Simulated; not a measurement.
The system is NbRu.

```
Ru Nb
1.0
     3.18400    0.00000    0.00000
     0.00000    3.18400    0.00000
     0.00000    0.00000    3.18400
Ru Nb
1 1
Cartesian
  1.5920 1.5920 1.5920
  0.0000 0.0000 0.0000
```

Base run:

| Item | Value |
| --- | --- |
| Program | unnamed code |
| Functional | PBEsol |
| Potentials or basis | all-electron LAPW, scalar-relativistic |
| Cutoff | 247 eV |
| Density cutoff | 989 eV |
| Basis error allowed | 0.001 eV/atom |
| k mesh | 8 × 8 × 8 |
| Occupations | gaussian, width 0.05 eV |
| Spin | no spin polarisation |
| Hubbard terms | Nb d U = 6.2 eV, Ru d U = 7 eV |

Its results: band gap on the k mesh none (metal or under the smearing width); pressure -4.1 GPa.

The run is repeated on the same cell with these changes: functional from PBEsol to LDA; hubbard terms from Nb d U = 6.2 eV, Ru d U = 7 eV to none. What comes out?

Band gap on the k mesh none (metal or under the smearing width); pressure -14.3 GPa.

Several settings changed at once, so the effect can't be laid on one alone.

Caveats: U is the effective U less J, on atomic orbitals that reach past the spheres (some runs); U without spin polarisation on a metal has little footing (some runs); the U is typed as a test and isn't derived for this compound (some runs).

Not every run made on this cell is shown here.

Of two timed runs behind this (inputs of 2 atoms), the shorter took 20 s of wall time and the longer 33 s, on one thread of Intel Xeon Platinum 8259CL (Skylake/Cascade Lake). Of these: LDA single point, 20 s. Launch command: `dft run input.yaml --threads 1 --pin off --max-ram 3072MiB --backend cpu --events-out ev --progress --plain --runs-dir out`. The hosts were shared, so the times are rough. The program was a development build.
